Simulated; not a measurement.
**YIr2Si2 (I4/mmm): equation of state**

The task here is to estimate one member of a computed series from the others.

The COD entry's cell or inner coordinates are ideal or old and differ from later refinements, so a difference from it is no clean test against experiment.

Computed with an electronic-structure code (DFT PBE, scalar-relativistic, plane waves, PAW, unless a step's input says otherwise).

### The system as given

The structure is tetragonal, space group I4/mmm (No. 139). Conventional cell: a = 4.079 Å, b = 4.079 Å, c = 9.984 Å, α = 90.00°, β = 90.00°, γ = 90.00°. Y (site symmetry 4/mmm) is surrounded by 8 Si at 3.13 Å and 8 Ir at 3.22 Å. Si (site symmetry 4mm) is surrounded by 4 Ir at 2.41 Å and 1 Si at 2.43 Å and 4 Y at 3.13 Å. Ir (site symmetry -4m2) is surrounded by 4 Si at 2.41 Å.

Structure file:

```xyz
5
Lattice="-2.0396 2.0396 4.9918 2.0396 -2.0396 4.9918 2.0396 2.0396 -4.9918" Properties=species:S:1:pos:R:3 pbc="T T T"
Y     0.0000    0.0000    0.0000
Si    0.0000    0.0000    3.7789
Si    0.0000    0.0000    6.2046
Ir    0.0000    2.0396    2.4959
Ir    2.0396    0.0000    2.4959
```

This cell comes from an earlier session at PBE: 16.612 Å³/atom at 0.00 GPa, on a 14×14×14 mesh.

Volume factors to run: 0.980, 1.020, 0.960, 1.040.

The first run:

input.yaml

```yaml
crystal:
  lattice:
    - [-2.02586145, 2.02586145, 4.9582603476]
    - [2.02586145, -2.02586145, 4.9582603476]
    - [2.02586145, 2.02586145, -4.9582603476]
  atoms:
    - { symbol: "Y", position: [0.0, 0.0, 0.0] }
    - { symbol: Si, position: [0.378513967, 0.378513967, 0.0] }
    - { symbol: Si, position: [0.621486033, 0.621486033, 0.0] }
    - { symbol: Ir, position: [0.75, 0.25, 0.5] }
    - { symbol: Ir, position: [0.25, 0.75, 0.5] }
basis:
  ecutwfc: 420
  ecutrho_ratio: 4
kpoints:
  mp_grid: { grid: [14, 14, 14] }
hamiltonian:
  xc: pbe
scf:
  occupations: { method: gaussian, width: 0.05 }
output:
  forces: true
  stress: true
  eigenvalues: true
relax:
  f_tol: 0.01
  max_steps: 40
  cell: { stress_tol: 0.1, fix: [volume] }
```

On the command line:

```bash
> dft run input.yaml --threads 4 --pin off --max-ram 10240MiB --backend cpu --events-out ev --progress --plain --runs-dir out
```

Steps of the session up to this table: Scaling the volume by 0.980; At 1.020 of the relaxed volume; Volume × 0.960; Scaling the volume by 1.040.

One of the session's tables, all rows but one given; the rest of the session is left out.

It belongs to the step «Energy and pressure against volume». 

| volume (Å³/atom) | energy (meV/atom) | pressure (GPa) |
| --- | --- | --- |
| 15.947 | 15.76 | 7.91 |
| 16.279 | ? | ? |
| 16.612 | 0.00 | 0.00 |
| 16.944 | 3.49 | -3.30 |
| 17.276 | 13.43 | -6.22 |

Q: Estimate the row for volume (Å³/atom) = 16.279 from the others.

Worked estimate for «energy (meV/atom)». A straight line through the neighbours (15.947, 15.76) and (16.612, 0.00) gives 15.76 + (0.00 − 15.76) × (16.279 − 15.947) / (16.612 − 15.947) = 7.89; a parabola fitted to 3 rows on both sides gives 4.10.

**Answer.** energy (meV/atom): 3.79; pressure (GPa): 3.73. In «energy (meV/atom)» the line misses by +4.10 and the parabola by +0.31.

Wall time of the runs with 5 atoms in the input, where recorded: PBE fixed-volume relaxation (4 runs), 88 s to 1.9 min each; PBE single point, 2.2 min. They ran on 4 threads of Intel Xeon at 2.5 GHz (Skylake/Cascade Lake). This isn't a like-for-like benchmark. The hosts were shared with other jobs. The program was a development build.
